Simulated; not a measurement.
The system is ZnAg.

```
CELL_PARAMETERS angstrom
3.15600 0.00000 0.00000
0.00000 3.15600 0.00000
0.00000 0.00000 3.15600
ATOMIC_POSITIONS crystal
Ag 0.00000 0.00000 0.00000
Zn 0.50000 0.50000 0.50000
```

```yaml
Program: an electronic-structure code
Task: relaxation of cell and atoms
Functional: PBEsol
Dispersion: D3(BJ)
Potentials_or_basis: built-in PAW
Cutoff: "420 eV (not typed: the program's choice for these potentials)"
k_mesh: 8 × 8 × 8
Occupations: fermi-dirac, width 0.05 eV
Spin: no spin polarisation
```

At the start: volume 15.72 Å³/atom.

How do energy, volume and symmetry change on relaxing?

It ends after 5 steps and the volume is 14.54 Å³/atom (-7.5 %); space group Pm-3m (No. 221, to 0.05 Å).

Step by step:
```csv
step,energy change (eV),largest force (eV/Å),volume (Å³)
1,0.0000,0.0000,31.43
2,-0.0614,0.0000,28.36
3,-0.0683,0.0000,29.20
4,-0.0686,0.0000,29.08
5,-0.0674,0.0000,29.08
```

Final structure:
```cif
data_structure
_symmetry_space_group_name_H-M 'P 1'
_symmetry_Int_Tables_number 1
_cell_length_a 3.0751
_cell_length_b 3.0751
_cell_length_c 3.0751
_cell_angle_alpha 90.000
_cell_angle_beta 90.000
_cell_angle_gamma 90.000
_cell_volume 29.08
loop_
_atom_site_label
_atom_site_type_symbol
_atom_site_fract_x
_atom_site_fract_y
_atom_site_fract_z
_atom_site_occupancy
Ag1 Ag 0.00000 0.00000 0.00000 1
Zn1 Zn 0.50000 0.50000 0.50000 1
```

Caveat: the plane-wave basis is chosen anew once the cell has moved, so the energies of steps on either side of that aren't comparable; pairwise dispersion overbinds metals, which lowers pressure and volume; the PAW data sets come from PBE, with cores solved anew for the run's functional, which leaves a small shift of forces and pressure.

Time and hardware: the PBEsol+D3(BJ) cell relaxation behind this (2 atoms in its input) took 4.2 s of wall time on 2 threads of Arm Neoverse V2, with a peak memory of 0.31 GiB. Launch command: `dft run input.yaml --threads 2 --pin off --max-ram 5632MiB --backend cpu --events-out ev --progress --plain --runs-dir out`. The host was shared, and the program was a development build.
